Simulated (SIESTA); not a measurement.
Crystal: BeSe.

```
Se Be
1.0
     0.00000    2.53500    2.53500
     2.53500    0.00000    2.53500
     2.53500    2.53500    0.00000
Se Be
1 1
Direct
  0.75000 0.75000 0.75000
  0.00000 0.00000 0.00000
```

Base run:

```yaml
Program: SIESTA 5.4.2
Functional: PBEsol
Potentials_or_basis: PseudoDojo 0.4 standard (PBEsol files)
Basis: DZP (energy shift 0.003 Ry; two zetas on semicore shells)
Grid_cutoff: 800 Ry
Energy_shift: 0.003 Ry
k_mesh: 9 × 9 × 9
Occupations: fermi-dirac, width 0.05 eV
Spin: no spin polarisation
```

Its results: band gap on the k mesh 2.72 eV, indirect (least direct gap 4.97 eV); pressure 3.6 GPa.

Question: After a change of settings the same cell gave: band gap on the k mesh 2.74 eV, indirect (least direct gap 4.93 eV); pressure 1.5 GPa. Which change was it?
A. functional from PBEsol to AM05
B. functional from PBEsol to LDA; potentials or basis from PseudoDojo 0.4 standard (PBEsol files) to PseudoDojo 0.4 standard (LDA files)
C. functional from PBEsol to revPBE; potentials or basis from PseudoDojo 0.4 standard (PBEsol files) to PseudoDojo 0.4 standard (PBE files)
D. functional from PBEsol to PW91; potentials or basis from PseudoDojo 0.4 standard (PBEsol files) to PseudoDojo 0.4 standard (PBE files)

Answer: B.

Caveats: short orbitals over semicore shells can move pressures by several GPa; the basis of atomic orbitals isn't converged, which shifts pressures, moduli and gaps.

Runs at the PBE level aren't shown here.

Timing: 8 timed runs behind this (inputs of 2 atoms) needed 24 to 28 s of wall time each (median 27 s), on one thread of Arm Neoverse V2. Of these: LDA band structure, 26 s; PBEsol band structure, 27 s; AM05 band structure, 27 s; revPBE band structure, 27 s; PW91 band structure, 28 s. The times give a sense of scale, and aren't a controlled comparison. The hosts were shared with other jobs.
